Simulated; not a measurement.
## Varying the input for CuPd

The reference input for the program (plane-wave DFT with PAW):

```yaml
crystal:
  lattice:
    - [2.988, 0.0, 0.0]
    - [0.0, 2.988, 0.0]
    - [0.0, 0.0, 2.988]
  atoms:
    - { symbol: Cu, position: [0.0, 0.0, 0.0] }
    - { symbol: Pd, position: [0.5, 0.5, 0.5] }
basis:
  ecutwfc: 420
kpoints:
  mp_grid: { grid: [6, 6, 6] }
hamiltonian:
  xc: pbe
scf:
  occupations: { method: gaussian, width: 0.1 }
output:
  forces: true
  stress: true
  eigenvalues: true
```

Command:

```bash
dft run input.yaml --threads 1 --pin off --max-ram 1331MiB --backend cpu --events-out ev --progress --plain --runs-dir out
```

The run converges in 6 SCF iterations on 20 irreducible k-points: pressure 4.85 GPa, no gap.

These settings were drawn at random to show what each does; none of the numbers is a converged property of the crystal. Each trial's input is given as a difference from the reference's; energies are extrapolated to zero smearing where there is one, and pressure is positive in compression.

Trial 1:

```diff
 basis:
+  precision: f64
 hamiltonian:
-  xc: pbe
+  xc: pbesol
 scf:
+  max_iter: 30
+  convergence: { dr2_threshold: "1e-9 eV" }
+magnetization:
+  spin_polarized: true
+  initial_magnetization: 0.0
+  spin_locking: { lock_magnetization: hard }
```

The run converges in 10 SCF iterations on 20 irreducible k-points: pressure -4.06 GPa, no gap, cell moment 0.00 μB. It warns that no starting moments were given; that the SCF threshold is loose for the stress.

Trial 2 (volume scaled):

```diff
 crystal:
   lattice:
-    - [2.988, 0.0, 0.0]
-    - [0.0, 2.988, 0.0]
-    - [0.0, 0.0, 2.988]
+    - [3.0561536558, 0.0, 0.0]
+    - [0.0, 3.0561536558, 0.0]
+    - [0.0, 0.0, 3.0561536558]
 basis:
+  xc_grid: 1
```

The run converges in 6 SCF iterations on 20 irreducible k-points: energy 3.50 meV per atom above the reference, pressure -5.34 GPa, no gap.

Trial 3:

```diff
 kpoints:
-  mp_grid: { grid: [6, 6, 6] }
+  mp_grid: { grid: [4, 4, 4] }
 scf:
+  max_iter: 300
```

The run converges in 6 SCF iterations on 10 irreducible k-points: energy 76.1 meV per atom above the reference, pressure 6.27 GPa, no gap.

Trial 4 (volume scaled):

```diff
 crystal:
   lattice:
-    - [2.988, 0.0, 0.0]
-    - [0.0, 2.988, 0.0]
-    - [0.0, 0.0, 2.988]
+    - [3.1122423467, 0.0, 0.0]
+    - [0.0, 3.1122423467, 0.0]
+    - [0.0, 0.0, 3.1122423467]
 basis:
+  xc_grid: 4
 hamiltonian:
-  xc: pbe
+  xc: pbesol
 scf:
+  mixing: { algorithm: anderson, beta: 0.92 }
+  initial_density: { chi_scale: 0, normalization: atom }
+  max_iter: 72
```

The run converges in 10 SCF iterations on 20 irreducible k-points: pressure -18.33 GPa, no gap.

Trial 5:

```diff
 basis:
-  ecutwfc: 420
+  ecutwfc: "22 Ry"
 hamiltonian:
+  dispersion: d3bj
```

The run converges in 6 SCF iterations on 20 irreducible k-points: pressure -1.99 GPa, no gap. It warns that the cutoff lies under the recommended one, 420 eV for these potentials.

Trial 6:

```diff
-basis:
-  ecutwfc: 420
+basis: {}
 kpoints:
-  mp_grid: { grid: [6, 6, 6] }
+  mp_grid: { kspacing: 1.4 }
 hamiltonian:
-  xc: pbe
+  xc: rpbe
+  pseudopotentials: { kind: nc }
 scf:
-  occupations: { method: gaussian, width: 0.1 }
+  occupations: { method: fermi_dirac }
+  mixing: { beta: 0.16 }
+  initial_density: { chi_scale: 0, normalization: atom }
+  max_iter: 68
 output:
+  dos: { method: smearing }
```

The run converges in 14 SCF iterations on 4 irreducible k-points: at 1252 eV, the cutoff that these potentials take when none is typed, pressure 32.68 GPa, no gap.

Trial 7 (one atom moved):

```diff
 crystal:
   atoms:
-    - { symbol: Cu, position: [0.0, 0.0, 0.0] }
+    - { symbol: Cu, position: [0.0167336011, 0.0, 0.0] }
-basis:
-  ecutwfc: 420
+basis: {}
 kpoints:
-  mp_grid: { grid: [6, 6, 6] }
+  mp_grid: { grid: [4, 4, 4] }
 hamiltonian:
-  xc: pbe
+  xc: pbesol
 scf:
-  occupations: { method: gaussian, width: 0.1 }
+  occupations: { method: gaussian, width: 0.057 }
+  convergence: { dr2_threshold: "1e-5 eV" }
 output:
-  eigenvalues: true
+  eigenvalues: false
```

The run converges in 6 SCF iterations on 18 irreducible k-points: pressure -2.49 GPa, largest force 0.334 eV/Å. It warns that the SCF threshold is loose for the forces; that the SCF threshold is loose for the stress.

Trial 8:

```diff
 kpoints:
-  mp_grid: { grid: [6, 6, 6] }
+  mp_grid: { kspacing: 0.4 }
 scf:
+  eigensolver: { mixed_precision: false }
+  max_iter: 53
```

The run converges in 6 SCF iterations on 20 irreducible k-points: the reference's energy to 0.01 meV per atom, pressure 4.85 GPa, no gap.

Trial 9 (volume scaled):

```diff
 crystal:
   lattice:
-    - [2.988, 0.0, 0.0]
-    - [0.0, 2.988, 0.0]
-    - [0.0, 0.0, 2.988]
+    - [2.9517049104, 0.0, 0.0]
+    - [0.0, 2.9517049104, 0.0]
+    - [0.0, 0.0, 2.9517049104]
   atoms:
-    - { symbol: Cu, position: [0.0, 0.0, 0.0] }
-    - { symbol: Pd, position: [0.5, 0.5, 0.5] }
+    - { symbol: Cu, position: [0.0, 0.0, 0.0], spin: 0.5 }
+    - { symbol: Pd, position: [0.5, 0.5, 0.5], spin: 0.5 }
 hamiltonian:
+  dispersion: d3bj
 scf:
-  occupations: { method: gaussian, width: 0.1 }
+  occupations: { method: gaussian, width: 0.0055 }
+  lower_state_search: "off"
 output:
+  populations: true
+magnetization:
+  spin_polarized: true
+  magnetic_field: 300
```

The run converges in 14 SCF iterations on 20 irreducible k-points: pressure 3.66 GPa, gap on the sampled k-points 0.26 eV (the reference is a metal, so it comes from the sampling or the changed settings), cell moment 0.00 μB (in the typed magnetic field). It warns that the count of filled bands differs between k-points; that the starting moments were lost.

Trial 10:

```diff
 kpoints:
-  mp_grid: { grid: [6, 6, 6] }
+  mp_grid: { grid: [6, 5, 5] }
 scf:
+  max_iter: 80
+  convergence: { dr2_threshold: "1e-8 eV" }
```

The run converges in 7 SCF iterations on 24 irreducible k-points: energy 11.8 meV per atom above the reference, pressure 4.28 GPa, no gap. It warns that the SCF threshold is loose for the stress; that the mesh lowers the symmetry.

Trial 11:

```diff
 basis:
+  precision: f64
 scf:
-  occupations: { method: gaussian, width: 0.1 }
+  occupations: { method: gaussian, width: 0.14 }
```

The run converges in 6 SCF iterations on 20 irreducible k-points: energy 0.49 meV per atom above the reference, pressure 4.85 GPa, no gap.

Trial 12:

```diff
 basis:
-  ecutwfc: 420
+  ecutwfc: 160
 hamiltonian:
-  xc: pbe
+  xc: revpbe
```

The run converges in 8 SCF iterations on 20 irreducible k-points: pressure -10.64 GPa (unreliable at so low a cutoff), no gap. It warns that the cutoff lies under the recommended one, 420 eV for these potentials.

Wall times with 2 atoms in the input: PBE single point (6 runs), 1.8 to 3 s each; revPBE single point, 2.6 s; PBE+D3(BJ) single point (2 runs), 2.2 to 5.5 s each; PBEsol single point (3 runs), 2.8 to 6.6 s each; RPBE single point, 4.1 s. They ran on one thread (processor not recorded). This isn't a like-for-like benchmark. The program was a development build.
